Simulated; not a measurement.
# Field gradients against strain in CsAu

```xyz
2
Lattice="4.2580 0.0000 0.0000 0.0000 4.2580 0.0000 0.0000 0.0000 4.2580" Properties=species:S:1:pos:R:3 pbc="T T T"
Cs    2.1290    2.1290    2.1290
Au    0.0000    0.0000    0.0000
```

Atoms are numbered in the order listed.

Structure: COD 1517937, as refined from experiment and not relaxed.

Theory: DFT, PBEsol, all-electron PAW with datasets made for the crystal, scalar-relativistic.

The runs use a Γ-centred 10×10×10 k mesh, Fermi–Dirac smearing of 0.05 eV, cutoff 240 eV (chosen by the program for this cell), no spin polarisation.

The strain is applied along the Cartesian axes of the cell as listed (the other components stay zero). Fractional coordinates are held (clamped ions).

The columns are Cartesian components of the electric field gradient at the nuclei, in 10²¹ V/m².

Spin–orbit coupling is left out, which moves gradients at and beside heavy atoms by some per cent and at worst by a factor of two.

Only quantities that a quadratic follows smoothly over the whole series are listed; rougher ones are left out.

```csv
εxx = εyy,Vzz at Cs1,Vzz at Au2
-0.0200,-0.94,0.91
0.0000,0.00,0.00
0.0100,0.44,-0.43
0.0200,0.86,-0.84
```

Q: Fit the series and give the gradient–strain slopes.

A: Least-squares fits y = p0 + p1 x + p2 x² to the rows give Vzz at Cs1: p1 = 45, p2 = -100; Vzz at Au2: p1 = -43.8, p2 = 89. The slopes p1 are in 10²¹ V/m² per unit strain, for clamped ions.

Q: One run, at εxx = εyy = -0.0100, is withheld. Predict its row.

A: The fits give -0.46, 0.45; the run gave -0.46, 0.45.

Time and hardware: 5 timed runs behind this (inputs of 2 atoms) needed 14 to 16 s of wall time each (median 16 s), on one thread of Arm Neoverse V2. Launch command: `dft run input.yaml --threads 1 --pin off --max-ram 3072MiB --backend cpu --events-out ev --progress --plain --runs-dir out`. The hosts were shared, and the program was a development build.
